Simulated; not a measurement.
# ZrO2: a point defect seen from the nuclei (F on an O site), part 2 of 3

How do the nuclei near a point defect see it? The defect is F on an O site in ZrO2 (cell charge +1), first unrelaxed. The cell is a supercell built from a COD entry (perhaps calculated rather than measured). Planned: a single point, then a relaxation, then a check of hubbard.

DFT, PBE, plane-wave PAW, default files, scalar-relativistic, as far as a step names no other. The steps go on from the part before.

### Step 3. Ions relaxed

Edit input.yaml of step 2 so:

```diff
@@ -69 +69,8 @@
     contact_densities: true
+  write_density: true
+  write_potential: true
+  elf: true
+  volumetric_format: npy
+relax:
+  f_tol: 0.03
+  max_steps: 40
```

Launch:

```
$ dft run input.yaml --threads 4 --pin off --max-ram 8192MiB --backend cpu --events-out ev --progress --plain --runs-dir out
```

The log of the run:

```text
Warning: output.stress: scf.convergence.dr2_threshold = 1e-7 eV (the SCF's general default) is looser than the 4.8e-9 eV advised for a printed stress (1e-10 eV for each atom of the cell: 48). What an SCF threshold leaves in a stress goes as its square root, and in the free energy as the threshold itself, and one threshold admits the most on a small cell: of the crystals measured, under no hybrid functional and no lock of the moments, on runs that ended without the residual-converged pass, on stresses that held no estimate of that error, the worst erred by over 100 MPa in a component at 1e-7 eV an atom and by under 5 at 1e-10. Every solve of this run answers to scf.convergence.dr2_threshold, and the tensor of one is reported: a single SCF on the reported geometry and on this run's grids (its basis.xc_grid and basis.ecutrho_ratio typed), with scf.convergence.dr2_threshold at 4.8e-9 eV or tighter, prints it and tightens no other solve. Else set scf.convergence.dr2_threshold to 4.8e-9 eV or tighter. The threshold is an SCF's pass mark: one that does not reach it within its budget of iterations ends unconverged, or closes short of it on a stop that the run arms, and scf.convergence.dr2_threshold's page says what that costs each kind of run
Warning: RAYON_NUM_THREADS=4 ignored (pool sized by the plan → 4); use --threads N
Zr: output.efg is read without spin–orbit coupling, which moves field gradients at and beside such atoms by some per cent and up to a factor of two; PAW files take it under magnetization.noncollinear and magnetization.spin_orbit
Engine: dft, x86_64-unknown-linux-gnu
Pseudopotentials: kind: paw
Pseudopotential: Zr, paw, valence charge 12, recommended cutoff 420 eV (normal), Zr.paw
Pseudopotential: O, paw, valence charge 6, recommended cutoff 420 eV (normal), O.paw
Pseudopotential: F, paw, valence charge 7, recommended cutoff 420 eV (normal), F.paw
Functional definition: PBE
  parameter kappa = 0.804
  parameter beta = 0.06672455060314922
  exchange = pbe_x(kappa = kappa, mu = beta*pi^2/3)
  correlation = pbe_c(beta = beta)
Crystal: 48 atoms, lattice volume = 563.039 Å³
Basis set: ecut = 420 eV, 11017 PW (Γ), exchange–correlation on 128×120×128 points (8 copies of the dense FFT grid, shifted against one another)
Bands: 240, of which v1, the nominal top of the filled ones, is band 192 counted from 1 (191 counted from 0)
Symmetry: 1 space group operations
Space group: P1 (ITA 1), of the structure as read, at distance tolerance 8.3e-5 Å
k-points: 14 of 27 (time reversal used)
Non-local potential: Zr, projectors of the file, l = 0: 3, l = 1: 2, l = 2: 2, l = 3: 2
Non-local potential: O, projectors of the file, l = 0: 2, l = 1: 2, l = 2: 1
Non-local potential: F, projectors of the file, l = 0: 2, l = 1: 2, l = 2: 1
PAW form: soft (Blöchl's): semilocal exchange-correlation on the pseudo side does not see the compensation charge
PAW one-centre angular grid: Zr, 590 points (default); XC on 64 Gauss nodes
PAW one-centre angular grid: O, 110 points (default); XC on 64 Gauss nodes
PAW one-centre angular grid: F, 110 points (default); XC on 64 Gauss nodes
Initial density: superposition of atomic densities (neutral atoms scaled as one to the charged cell's electrons: chi_scale 0, normalization atom), corrected by the library's trained network
Initial wavefunctions: pseudopotential atomic-orbital guess
Functional: x = pbe(κ = 0.804, μ = 0.2195149727645171), c = pbe(β = 0.06672455060314922)
SCF iter   1: F=—  HF=-85437.488665 eV  |F-HF|=—  |Δ(HF+E_count)|=         —  Δρ=5.65e-3  dr2=1.26e-1  ethr=1.77e-3  ⟨swp⟩=4.8  Hψ=12062  notcnv=0  defer=455
preconditioner: auto → Resta (q_TF=auto, 2.560 Å⁻¹)  ε∞=4.1  [insulator: Δε(μ)=3.652 eV  Ē_g=16.789 eV  σ=0.010 eV  W_gap=1.00  n_scr=160 (ndim 8)  ℏωp=29.4 eV  f_vac=0.027  D(μ)=0.00/eV (n_scr^D=0)  ε∞_Penn≈4.1]
SCF iter   2: F=—  HF=-85437.462446 eV  |F-HF|=—  |Δ(HF+E_count)|=   2.62e-2  Δρ=2.29e-3  dr2=2.14e-2  ethr=3.28e-5  ⟨swp⟩=2.0  Hψ=6188  notcnv=0  defer=588
SCF iter   3: F=—  HF=-85437.460572 eV  |F-HF|=—  |Δ(HF+E_count)|=   1.87e-3  Δρ=1.09e-3  dr2=4.83e-3  ethr=5.56e-6  ⟨swp⟩=2.8  Hψ=4855  notcnv=0  defer=588
SCF iter   4: F=—  HF=-85437.460984 eV  |F-HF|=—  |Δ(HF+E_count)|=   4.12e-4  Δρ=2.62e-4  dr2=3.12e-4  ethr=1.26e-6  ⟨swp⟩=2.0  Hψ=5140  notcnv=0  defer=588
SCF iter   5: F=—  HF=-85437.461100 eV  |F-HF|=—  |Δ(HF+E_count)|=   1.16e-4  Δρ=1.67e-4  dr2=1.27e-4  ethr=8.13e-8  ⟨swp⟩=2.0  Hψ=5576  notcnv=0  defer=588
SCF iter   6: F=-85437.461098 eV  HF=-85437.461093 eV  |F-HF|=4.97e-6  |Δ(HF+E_count)|=   6.59e-6  Δρ=4.16e-5  dr2=1.09e-5  ethr=5.86e-9  ⟨swp⟩=8.0  Hψ=24164  notcnv=0
SCF 1 converged in 6 iterations: F = -85437.461098 eV  dr2 = 1.09e-5
relax step   1: F+E_penalty+E_count = -85437.46109819 eV  Δ(F+E_penalty+E_count) = +0.000e0 eV  max|allowed force component| = 3.090e0 eV/Å  Δτ_max = 0.0000 Å  (6 SCF iters, dr2 threshold 2.25e-5 eV, accepted)
[... 12 lines left out ...]
relax step   2: F+E_penalty+E_count = -85438.11310253 eV  Δ(F+E_penalty+E_count) = -6.520e-1 eV  max|allowed force component| = 8.684e-1 eV/Å  Δτ_max = 0.1440 Å  (7 SCF iters, dr2 threshold 1.00e-4 eV, accepted)
[... 7 lines left out ...]
relax step   3: F+E_penalty+E_count = -85438.24142341 eV  Δ(F+E_penalty+E_count) = -1.283e-1 eV  max|allowed force component| = 1.903e-1 eV/Å  Δτ_max = 0.0420 Å  (5 SCF iters, dr2 threshold 4.71e-5 eV, accepted)
[... 7 lines left out ...]
relax step   4: F+E_penalty+E_count = -85438.25430587 eV  Δ(F+E_penalty+E_count) = -1.288e-2 eV  max|allowed force component| = 1.179e-1 eV/Å  Δτ_max = 0.0156 Å  (5 SCF iters, dr2 threshold 2.26e-6 eV, accepted)
[... 9 lines left out ...]
relax step   5: F+E_penalty+E_count = -85438.26174496 eV  Δ(F+E_penalty+E_count) = -7.439e-3 eV  max|allowed force component| = 2.462e-2 eV/Å  Δτ_max = 0.0317 Å  (7 SCF iters, accepted)
NSCF: frozen V_eff on 14 k-points
the band table was solved once a step of the walk had ended and its energy, with any forces and stress, was formed, with the checks that follow a solve (14078 applications of the Hamiltonian). They found nothing against the state; the energy, forces and stress were not computed again (output.eigenvalues in the input reference)
SCF converged after 7 iterations
Free energy (F): -85438.261745 eV
Harris-Foulkes:  -85438.261745 eV  (|F-HF|=6.72e-8)
Internal energy: -85438.261745 eV  (E = F + TS)
E sigma→0 (E₀):  -85438.261745 eV
Fermi energy:    12.329656 eV
--- Per-component energies (eV) ---
[... 15 lines left out ...]
--- Forces (eV/Å), atoms counted from 1 ---
  atom   1  Zr     0.00175116    -0.00070100    -0.00857204
  atom   2  Zr     0.01351307    -0.01498049     0.01634148
  atom   3  Zr    -0.00877479    -0.01018241     0.00012624
  atom   4  Zr     0.01240011     0.00202810    -0.00270911
  atom   5  Zr    -0.02059553    -0.01649642    -0.00235654
  atom   6  Zr    -0.01022004     0.00180160    -0.00942177
[... 42 lines left out ...]
  max |Σ_I F_I| component: 1.43e-4 eV/Å
--- Stress (GPa, compression-positive) ---
        5.988701      -0.598215      -0.313668
       -0.598215       7.084253       0.127769
       -0.313668       0.127769       5.598284
  P = ⅓ Tr σ = 6.2237 GPa (62.237 kbar)
--- PAW observables at the nuclei: V_zz in 10²¹ V/m², potentials from the cell's mean, atoms counted from 1 ---
  atom   1  Zr V_zz =    +8.409257   η = 0.3493   by run symmetry: allowed   C_q = -35.7869 MHz
            electrostatic potential = -5925.224261 V   contact ρ = 490527.757282 e/Å³
  atom   2  Zr V_zz =    +4.741574   η = 0.3169   by run symmetry: allowed   C_q = -20.1785 MHz
            electrostatic potential = -5925.510828 V   contact ρ = 490527.998225 e/Å³
  atom   3  Zr V_zz =    +5.215766   η = 0.4568   by run symmetry: allowed   C_q = -22.1965 MHz
            electrostatic potential = -5925.443252 V   contact ρ = 490527.747112 e/Å³
  atom   4  Zr V_zz =    +5.738945   η = 0.1142   by run symmetry: allowed   C_q = -24.4230 MHz
            electrostatic potential = -5925.467332 V   contact ρ = 490527.845362 e/Å³
  atom   5  Zr V_zz =    +5.758720   η = 0.1858   by run symmetry: allowed   C_q = -24.5072 MHz
            electrostatic potential = -5925.447212 V   contact ρ = 490527.693124 e/Å³
  atom   6  Zr V_zz =    +5.747752   η = 0.1251   by run symmetry: allowed   C_q = -24.4605 MHz
            electrostatic potential = -5925.481650 V   contact ρ = 490527.916567 e/Å³
  atom   7  Zr V_zz =    +5.392534   η = 0.0999   by run symmetry: allowed   C_q = -22.9488 MHz
            electrostatic potential = -5925.506723 V   contact ρ = 490528.101312 e/Å³
  atom   8  Zr V_zz =    +6.178018   η = 0.7192   by run symmetry: allowed   C_q = -26.2916 MHz
            electrostatic potential = -5925.320576 V   contact ρ = 490527.660153 e/Å³
  atom   9  Zr V_zz =    +5.515339   η = 0.4633   by run symmetry: allowed   C_q = -23.4714 MHz
            electrostatic potential = -5925.443055 V   contact ρ = 490527.938170 e/Å³
  atom  10  Zr V_zz =    +5.450675   η = 0.1233   by run symmetry: allowed   C_q = -23.1962 MHz
            electrostatic potential = -5925.474262 V   contact ρ = 490527.695199 e/Å³
  atom  11  Zr V_zz =    +6.257319   η = 0.2675   by run symmetry: allowed   C_q = -26.6290 MHz
            electrostatic potential = -5925.402276 V   contact ρ = 490527.624533 e/Å³
  atom  12  Zr V_zz =    +5.905992   η = 0.1648   by run symmetry: allowed   C_q = -25.1339 MHz
            electrostatic potential = -5925.425619 V   contact ρ = 490527.798249 e/Å³
  atom  13  Zr V_zz =    +9.101674   η = 0.7470   by run symmetry: allowed   C_q = -38.7336 MHz
            electrostatic potential = -5925.299552 V   contact ρ = 490527.682193 e/Å³
  atom  14  Zr V_zz =    +4.972596   η = 0.1926   by run symmetry: allowed   C_q = -21.1617 MHz
            electrostatic potential = -5925.499271 V   contact ρ = 490527.882109 e/Å³
  atom  15  Zr V_zz =    +5.162750   η = 0.2582   by run symmetry: allowed   C_q = -21.9709 MHz
            electrostatic potential = -5925.499863 V   contact ρ = 490527.907898 e/Å³
  atom  16  Zr V_zz =    +5.514043   η = 0.3099   by run symmetry: allowed   C_q = -23.4659 MHz
            electrostatic potential = -5925.441801 V   contact ρ = 490527.895351 e/Å³
  atom  17  O  V_zz =    +1.082798   η = 0.4210   by run symmetry: allowed   C_q = -0.6697 MHz
            electrostatic potential = -627.385131 V   contact ρ = 2156.531903 e/Å³
  atom  18  O  V_zz =    +1.031144   η = 0.7571   by run symmetry: allowed   C_q = -0.6378 MHz
            electrostatic potential = -627.415952 V   contact ρ = 2156.526959 e/Å³
  atom  19  O  V_zz =    +1.365867   η = 0.2496   by run symmetry: allowed   C_q = -0.8448 MHz
            electrostatic potential = -627.336748 V   contact ρ = 2156.537317 e/Å³
  atom  20  O  V_zz =    +1.203436   η = 0.4497   by run symmetry: allowed   C_q = -0.7444 MHz
            electrostatic potential = -627.244990 V   contact ρ = 2156.596471 e/Å³
  atom  21  O  V_zz =    +1.115915   η = 0.9731   by run symmetry: allowed   C_q = -0.6902 MHz
            electrostatic potential = -627.401986 V   contact ρ = 2156.567985 e/Å³
  atom  22  O  V_zz =    +1.365402   η = 0.4760   by run symmetry: allowed   C_q = -0.8445 MHz
            electrostatic potential = -627.382196 V   contact ρ = 2156.540685 e/Å³
  atom  23  O  V_zz =    +1.079150   η = 0.6642   by run symmetry: allowed   C_q = -0.6675 MHz
            electrostatic potential = -627.409147 V   contact ρ = 2156.525549 e/Å³
  atom  24  O  V_zz =    +1.146475   η = 0.9259   by run symmetry: allowed   C_q = -0.7091 MHz
            electrostatic potential = -627.355627 V   contact ρ = 2156.534888 e/Å³
  atom  25  O  V_zz =    +0.571091   η = 0.1790   by run symmetry: allowed   C_q = -0.3532 MHz
            electrostatic potential = -627.285090 V   contact ρ = 2156.507632 e/Å³
  atom  26  O  V_zz =    +1.037934   η = 0.8695   by run symmetry: allowed   C_q = -0.6420 MHz
            electrostatic potential = -627.443477 V   contact ρ = 2156.549671 e/Å³
  atom  27  O  V_zz =    +1.097482   η = 0.5525   by run symmetry: allowed   C_q = -0.6788 MHz
            electrostatic potential = -627.422434 V   contact ρ = 2156.534100 e/Å³
  atom  28  O  V_zz =    -1.199175   η = 0.9960   by run symmetry: allowed   C_q = +0.7417 MHz
            electrostatic potential = -627.383592 V   contact ρ = 2156.544800 e/Å³
  atom  29  O  V_zz =    -1.116326   η = 0.8506   by run symmetry: allowed   C_q = +0.6905 MHz
            electrostatic potential = -627.260364 V   contact ρ = 2156.498510 e/Å³
  atom  30  O  V_zz =    +1.051120   η = 0.5910   by run symmetry: allowed   C_q = -0.6501 MHz
            electrostatic potential = -627.418713 V   contact ρ = 2156.518079 e/Å³
  atom  31  O  V_zz =    +0.834812   η = 0.8037   by run symmetry: allowed   C_q = -0.5163 MHz
            electrostatic potential = -627.280453 V   contact ρ = 2156.500262 e/Å³
  atom  32  O  V_zz =    +1.048780   η = 0.9492   by run symmetry: allowed   C_q = -0.6487 MHz
            electrostatic potential = -627.196267 V   contact ρ = 2156.456957 e/Å³
  atom  33  F  V_zz =    -4.778259   η = 0.9962   by run symmetry: allowed
            electrostatic potential = -742.544907 V   contact ρ = 3126.915825 e/Å³
  atom  34  O  V_zz =    +0.868403   η = 0.6298   by run symmetry: allowed   C_q = -0.5371 MHz
            electrostatic potential = -627.833963 V   contact ρ = 2156.849834 e/Å³
  atom  35  O  V_zz =    +1.018616   η = 0.5352   by run symmetry: allowed   C_q = -0.6300 MHz
            electrostatic potential = -627.858831 V   contact ρ = 2156.856878 e/Å³
  atom  36  O  V_zz =    +0.849108   η = 0.7868   by run symmetry: allowed   C_q = -0.5252 MHz
            electrostatic potential = -627.816862 V   contact ρ = 2156.857938 e/Å³
  atom  37  O  V_zz =    +1.242919   η = 0.5971   by run symmetry: allowed   C_q = -0.7688 MHz
            electrostatic potential = -627.869291 V   contact ρ = 2156.853911 e/Å³
  atom  38  O  V_zz =    +1.021358   η = 0.6099   by run symmetry: allowed   C_q = -0.6317 MHz
            electrostatic potential = -627.831122 V   contact ρ = 2156.871127 e/Å³
  atom  39  O  V_zz =    +0.942693   η = 0.6237   by run symmetry: allowed   C_q = -0.5831 MHz
            electrostatic potential = -627.865273 V   contact ρ = 2156.860171 e/Å³
  atom  40  O  V_zz =    +1.058626   η = 0.5099   by run symmetry: allowed   C_q = -0.6548 MHz
            electrostatic potential = -627.827401 V   contact ρ = 2156.879043 e/Å³
  atom  41  O  V_zz =    +0.949835   η = 0.6898   by run symmetry: allowed   C_q = -0.5875 MHz
            electrostatic potential = -627.832652 V   contact ρ = 2156.869356 e/Å³
  atom  42  O  V_zz =    +1.124911   η = 0.5193   by run symmetry: allowed   C_q = -0.6958 MHz
            electrostatic potential = -627.897941 V   contact ρ = 2156.862211 e/Å³
  atom  43  O  V_zz =    +1.047450   η = 0.5446   by run symmetry: allowed   C_q = -0.6479 MHz
            electrostatic potential = -627.923719 V   contact ρ = 2156.873099 e/Å³
  atom  44  O  V_zz =    -1.536318   η = 0.2400   by run symmetry: allowed   C_q = +0.9502 MHz
            electrostatic potential = -627.832600 V   contact ρ = 2156.823362 e/Å³
  atom  45  O  V_zz =    -1.401356   η = 0.7824   by run symmetry: allowed   C_q = +0.8668 MHz
            electrostatic potential = -627.833020 V   contact ρ = 2156.850913 e/Å³
  atom  46  O  V_zz =    +0.878502   η = 0.3628   by run symmetry: allowed   C_q = -0.5434 MHz
            electrostatic potential = -627.836306 V   contact ρ = 2156.829442 e/Å³
  atom  47  O  V_zz =    +0.944873   η = 0.7044   by run symmetry: allowed   C_q = -0.5844 MHz
            electrostatic potential = -627.843997 V   contact ρ = 2156.853898 e/Å³
  atom  48  O  V_zz =    +1.045321   η = 0.8495   by run symmetry: allowed   C_q = -0.6466 MHz
            electrostatic potential = -627.839114 V   contact ρ = 2156.862396 e/Å³
--- Band table (eV; the first three rows and the last of 14) ---
[... 4 lines left out ...]
--- Relaxed structure (5 steps of the walk, 5 accepted, 0 SCFs on fresh bases) ---
  F+E_penalty+E_count = -85438.26174496 eV   max|allowed force component| = 2.462e-2 eV/Å
  atoms:
[... 48 lines left out ...]
--- Löwdin populations: 48 sites ---
  site symbol       q [e]
[... 48 lines left out ...]
  spilling = 0.004091 (of n_electrons = 384.000000)
```

Run time: 8.8 min. Hardware: 4 threads of AMD EPYC 7R43 (Zen 3), shared host; peak memory 4 GiB.

Step by step:

```
step  energy change (eV)  largest force component (eV/Å)
   1              0.0000                           3.090
   2             -0.6520                           0.868
   3             -0.7803                           0.190
   4             -0.7932                           0.118
   5             -0.8006                           0.025
```

Largest displacement: 0.143 Å (atom 8, Zr); mean 0.036 Å.

State: gap on the mesh 3.74 eV, largest force 0.035 eV/Å, pressure 6.2 GPa.

Against step 2 (V_zz in 10²¹ V/m²; 11 of 48 rows, with the four largest changes of size):

| site | atoms | V_zz, PBE | V_zz, PBE relaxed | η, PBE | η, PBE relaxed |
| --- | --- | --- | --- | --- | --- |
| F | 33 | -4.02 | -4.78 | 0.78 | 1.00 |
| Zr1 | 1 | 8.89 | 8.41 | 0.54 | 0.35 |
| Zr8 | 8 | -7.68 | 6.18 | 0.93 | 0.72 |
| Zr13 | 13 | 9.21 | 9.10 | 0.36 | 0.75 |
| O25 | 25 | 1.26 | 0.57 | 0.86 | 0.18 |
| O44 | 44 | 1.86 | -1.54 | 0.61 | 0.24 |
| O45 | 45 | 1.38 | -1.40 | 0.84 | 0.78 |
| O46 | 46 | -0.86 | 0.88 | 0.59 | 0.36 |
| O38 | 38 | 0.99 | 1.02 | 0.46 | 0.61 |
| Zr11 | 11 | 5.22 | 6.26 | 0.20 | 0.27 |
| O32 | 32 | 1.79 | 1.05 | 0.42 | 0.95 |

Like atoms gathered into sites: 11 of 48, those nearest the defect, the farthest of each element and the two largest gradients.

```csv
site,atoms,distance from the defect (Å),V_zz (10²¹ V/m²),η,C_Q (MHz)
F,33,0.00,-4.78,1.00,–
Zr8,8,2.17,6.18,0.72,-26.3 (⁹¹Zr)
Zr1,1,2.19,8.41,0.35,-35.8 (⁹¹Zr)
Zr13,13,2.31,9.10,0.75,-38.7 (⁹¹Zr)
O25,25,2.51,0.57,0.18,-0.353 (¹⁷O)
O44,44,2.55,-1.54,0.24,0.950 (¹⁷O)
O46,46,2.72,0.88,0.36,-0.543 (¹⁷O)
O38,38,2.76,1.02,0.61,-0.632 (¹⁷O)
O40,40,2.77,1.06,0.51,-0.655 (¹⁷O)
O26,26,5.37,1.04,0.87,-0.642 (¹⁷O)
Zr7,7,5.41,5.39,0.10,-22.9 (⁹¹Zr)
```

Direction of the V_zz axis (Cartesian unit vector):

```
site  atom      x      y      z
 Zr1     1   0.64  -0.53  -0.55
 Zr2     2  -0.31  -0.09   0.94
 Zr3     3  -0.47  -0.02   0.88
 Zr4     4  -0.52  -0.01   0.85
 Zr5     5  -0.46  -0.16   0.87
 Zr6     6  -0.49  -0.08   0.87
 Zr7     7  -0.37  -0.09   0.93
 Zr8     8   0.89  -0.45  -0.08
 Zr9     9  -0.43   0.08   0.90
Zr10    10  -0.49   0.02   0.87
```

The sizes of the gradients above 0.15 moved by 9 % in the median, 55 % at the site that moves most (small gradients counted from 0.15; O25, 1.26 to 0.57), with a change of sign at Zr8, O44, O45 and others.

Density in a lattice plane of the grid's cell (edges 8.55 and 9.52 Å, at 0.127 of the third edge), which holds Zr and O.

Values in e/Å³, 12 rows by 10 columns:
```
0.08 0.29 0.10 0.10 0.27 3.86 1.97 1.03 6.28 0.33
0.04 0.07 0.34 2.33 0.80 2.84 0.36 1.03 1.24 0.09
0.13 0.15 1.61 3.40 0.20 0.25 0.23 0.43 1.26 0.12
2.75 0.31 0.25 0.14 0.07 0.35 0.30 4.08 3.77 0.57
4.16 0.16 0.04 0.03 0.05 0.10 0.21 2.33 0.59 2.52
0.43 0.37 0.10 0.42 0.19 0.06 0.23 0.19 0.07 0.32
4.02 2.16 1.00 6.73 0.36 0.07 0.21 0.08 0.11 0.27
2.89 0.37 0.96 1.28 0.10 0.04 0.07 0.36 2.44 0.78
0.28 0.25 0.43 1.73 0.16 0.12 0.14 1.61 3.20 0.19
0.44 0.30 3.73 4.06 0.56 2.57 0.32 0.24 0.13 0.08
0.11 0.16 1.66 0.54 2.24 4.29 0.17 0.04 0.03 0.06
0.06 0.30 0.23 0.07 0.31 0.42 0.33 0.10 0.39 0.17
```
Columns run along the first of these edges and rows up along the second, over one cell in 10 and 12 even steps from the bottom left corner. Atoms in the plane (fractional): Zr at (0.25, 0.16), Zr at (0.74, 0.66), O at (0.97, 0.60), O at (0.46, 0.10), O at (0.29, 0.41), O at (0.79, 0.91).

ELF in the same plane.

Ten even steps from ' ' (0.01) to '@' (0.82):
```
  ++%%%%**..        ==@@@@@@----@@@@@@@@++  
..++##++..  --==::--@@##%%@@--##@@==%%@@==  
  ::..  ..**@@@@**==@@@@@@++::%%@@@@@@##..  
      ..##@@%%@@%%::++**::  ..==**++::      
--::  ::%%@@%%@@##..  ::====..  ==####::  ..
@@%%::..**@@@@##::  ==##%%==..%%%%##@@==::##
%%@@++  ::==--..  ..++**++..++@@::++@@::%%@@
##@@==              ::::..  ++@@@@@@==**@@==
@@++          ....          ..----....%%@@@@
..----    --##%%##--    ..--==--..  ..++**==
@@@@@@--::@@@@@@@@**    --**##==..        ==
####@@::##@@==##@@++  ..==++--..  --==::::@@
@@@@++..%%@@@@@@##..    ....  ::##@@@@**==@@
++::  ..==**==::            ..##@@##@@%%::++
--++==..  ++%%%%==  ..--::..::%%@@%%@@##    
%%%%++..##%%**@@**::##%%##--..**@@@@##..  ++
##**::==@@==++@@--##@@%%@@++  ::==--    ::**
--..  --%%@@@@==**@@++##@@++            ..--
      ..::::....%%@@@@@@++..        ....    
  ::++##++::  ..==**==..::::    --##%%##--  
```
Columns run along the first of these edges and rows up along the second, over one cell in 22 and 20 even steps from the bottom left corner. Atoms in the plane (fractional): Zr at (0.25, 0.16), Zr at (0.74, 0.66), O at (0.97, 0.60), O at (0.46, 0.10), O at (0.29, 0.41), O at (0.79, 0.91).

Both are smooth fields of the valence electrons: close to the nuclei they are not physical.

The highest ELF values outside the cores: 0.84 in the shell around O, 0.6 Å from O; 0.82 in the shell around F, 0.6 Å from F.

[end of part 2 of 3]
